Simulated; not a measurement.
## What is wrong with this input? (Hf2Si)

Someone meant to compute Hf2Si with PBE, plane waves and PAW and wrote this input.

```yaml
crystal:
  lattice:
    - [-3.275352224, 3.275352224, 2.582823393]
    - [3.275352224, -3.275352224, 2.582823393]
    - [3.275352224, 3.275352224, -2.582823393]
  atoms:
    - { symbol: Hf, position: [0.84351362, 0.65648638, 0.5] }
    - { symbol: Hf, position: [0.34351362, 0.84351362, 0.18702724] }
    - { symbol: Hf, position: [0.15648638, 0.34351362, 0.5] }
    - { symbol: Hf, position: [0.65648638, 0.15648638, 0.81297276] }
    - { symbol: Si, position: [0.75, 0.75, 0.0] }
    - { symbol: Si, position: [0.25, 0.25, 0.0], spin: 2.0 }
basis:
  ecutwfc: 420
kpoints:
  mp_grid: { grid: [10, 10, 10] }
hamiltonian:
  xc: pbe
scf:
  occupations: { method: gaussian, width: 0.1 }
output:
  forces: true
  stress: true
  eigenvalues: true
  populations: true
magnetization:
  spin_polarized: false
```

Command:

```bash
dft run input.yaml --threads 1 --pin off --max-ram 2560MiB --backend cpu --events-out ev --progress --plain --runs-dir out
```

From the log:

```text
Error: inconsistent input (magnetization.spin_polarized): false but per-atom `spin:`, `per_species`, `initial_magnetization`, `magnetic_field`, or `spin_locking` is set
```

Task: What is wrong, and how is it cured?

Result: The fault is starting moments without spin polarisation. Moments need two spin channels. The cure is the moments removed, as this run is meant to be without spin (a magnetic crystal would need spin polarisation switched on instead).

Fix:

```diff
 crystal:
   atoms:
-    - { symbol: Si, position: [0.25, 0.25, 0.0], spin: 2.0 }
+    - { symbol: Si, position: [0.25, 0.25, 0.0] }
-magnetization:
-  spin_polarized: false
```

The mended run converges, with a pressure of 2.21 GPa, a largest force of 0.056 eV/Å.

The mended run took 36 s on 1 thread of Intel(R) Xeon(R) Platinum 8488C (Sapphire Rapids), on a shared host, peak memory 0.8 GiB.